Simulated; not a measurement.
**CuPd: the effect of functional**

CuPd:

```
CELL_PARAMETERS angstrom
1.34549 0.77682 4.19064
-1.34549 0.77682 4.19064
0.00000 -1.55363 4.19064
ATOMIC_POSITIONS crystal
Pd 0.50000 0.50000 0.50000
Cu 0.00000 0.00000 0.00000
```

The cell comes from a database or a generator and needn't be the stable form of this composition.

The cell isn't the ideal one: volume scaled by 0.98.

Alike in all runs:

* Program: an electronic-structure code
* Task: single point
* Potentials or basis: built-in PAW
* k mesh: 11 × 11 × 11
* Occupations: fermi-dirac, width 0.05 eV
* Spin: no spin polarisation

| functional | cutoff | pressure (GPa) |
| --- | --- | --- |
| LDA | 420 eV (not typed: the program's choice for these potentials) | -6.5 |
| PBEsol | 420 eV (not typed: the program's choice for these potentials) | ? |
| r2SCAN | 500 eV (not typed: the program's choice for these potentials) | 3.0 |

**Question.** What does the run with functional PBEsol give?

**Answer.** Pressure -0.5 GPa.

Caveats: the PAW data sets come from PBE, with cores solved anew for the run's functional, which leaves a small shift of forces and pressure.

Runs at the PBE level aren't shown here.

Wall-clock times with 2 atoms in the input: PBEsol single point, 4.4 s; LDA single point, 5.5 s; r2SCAN single point, 13 s. They ran on one thread of Intel Xeon at 2.3 GHz. This isn't a like-for-like benchmark. The hosts were shared, and the program was a development build.
